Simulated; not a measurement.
**YBi2ClO4: ab initio molecular dynamics**

Computed with DFT PBEsol, scalar-relativistic, plane waves, PAW. Cutoff 420 eV, shifted (0.5, 0.5, 0.5 steps) 2×2×2 k-points, Fermi–Dirac smearing of 0.16 eV. The mesh is coarse. Spin–orbit coupling is left out, which matters for the heavy elements here. No spin polarisation.

16 atoms, starting at 1.06 times the perfect crystal's volume (space group P4/mmm, the cell as given, not relaxed at this level); Nosé–Hoover thermostat at 1800 K, fixed cell; 20 steps of 1 fs. The run is short and not equilibrated.

First frame:

```yaml
crystal:
  lattice:
    - [3.92480, -3.92480, 0.00000]
    - [3.92480, 3.92480, 0.00000]
    - [0.00000, 0.00000, 9.05926]
  atoms:
    - { symbol: Y, position: [0.00000, 0.00000, 0.00000] }
    - { symbol: Y, position: [0.50000, 0.50000, 0.00000] }
    - { symbol: Bi, position: [0.00000, 0.50000, 0.71930] }
    - { symbol: Bi, position: [0.50000, 0.00000, 0.71930] }
    - { symbol: Bi, position: [0.00000, 0.50000, 0.28070] }
    - { symbol: Bi, position: [0.50000, 0.00000, 0.28070] }
    - { symbol: Cl, position: [0.00000, 0.00000, 0.50000] }
    - { symbol: Cl, position: [0.50000, 0.50000, 0.50000] }
    - { symbol: O, position: [0.25000, 0.25000, 0.84600] }
    - { symbol: O, position: [0.75000, 0.75000, 0.84600] }
    - { symbol: O, position: [0.75000, 0.25000, 0.84600] }
    - { symbol: O, position: [0.25000, 0.75000, 0.84600] }
    - { symbol: O, position: [0.25000, 0.25000, 0.15400] }
    - { symbol: O, position: [0.75000, 0.75000, 0.15400] }
    - { symbol: O, position: [0.75000, 0.25000, 0.15400] }
    - { symbol: O, position: [0.25000, 0.75000, 0.15400] }
```

| Property | Result |
| --- | --- |
| Mean temperature over the second half | 1279 K |
| Mean pressure over the second half (kinetic part included) | -3.8 GPa |
| Mean potential energy above the perfect crystal (as given, at volume ratio 1; besides heat the difference comes from the volume, 6 % larger; its own run had another smearing, without effect beside its gap) | 89 meV/atom |
| Drift of the conserved energy over the run | 0.079 meV/atom |
| Mean-square drift of Bi from first to last step (mean shift of all atoms removed) | 0.02 Å² |
| Mean-square drift of Cl from first to last step (mean shift of all atoms removed) | 0.03 Å² |
| Mean-square drift of O from first to last step (mean shift of all atoms removed) | 0.04 Å² |
| Mean-square drift of Y from first to last step (mean shift of all atoms removed) | 0.03 Å² |

Pair distribution functions g(r), second half of the run, up to half the cell's height:

| r (Å) | Bi-O | O-O | O-Y |
| --- | --- | --- | --- |
| 1.95 | 0.0 | 0.0 | 0.0 |
| 2.05 | 0.5 | 0.0 | 0.0 |
| 2.15 | 6.3 | 0.0 | 2.2 |
| 2.25 | 7.6 | 0.0 | 8.7 |
| 2.35 | 5.1 | 0.0 | 10.3 |
| 2.45 | 1.7 | 0.0 | 7.2 |
| 2.55 | 0.5 | 2.8 | 6.4 |
| 2.65 | 0.0 | 1.4 | 3.8 |

Along the run (potential energy from its first value; pressure with the kinetic part):

```csv
t (fs),T (K),ΔE_pot (meV/atom),P (GPa)
0.0,1800,0.0,-5.6
1.0,1796,0.5,-5.6
2.0,1786,1.8,-5.6
3.0,1769,3.8,-5.6
4.0,1746,6.6,-5.5
5.0,1717,10.0,-5.4
6.0,1684,14.1,-5.3
7.0,1646,18.7,-5.2
8.0,1604,23.8,-5.0
9.0,1560,29.2,-4.9
10.0,1513,34.9,-4.7
11.0,1464,40.8,-4.6
12.0,1415,46.9,-4.4
13.0,1365,52.9,-4.2
14.0,1317,58.8,-4.0
15.0,1270,64.6,-3.8
16.0,1224,70.1,-3.6
17.0,1182,75.3,-3.4
18.0,1142,80.2,-3.2
19.0,1106,84.6,-3.0
20.0,1074,88.6,-2.8
```

Wall time of the runs with 16 atoms in the input: PBEsol single point, 5.1 s; PBEsol dynamics run, 68 s. They ran on 4 threads (processor not recorded). Launch command: `dft run input.yaml --threads 4 --pin off --max-ram 5120MiB --backend cpu --events-out ev --progress --plain --runs-dir out`. The times give a sense of scale, and aren't a controlled comparison. The program was a development build.
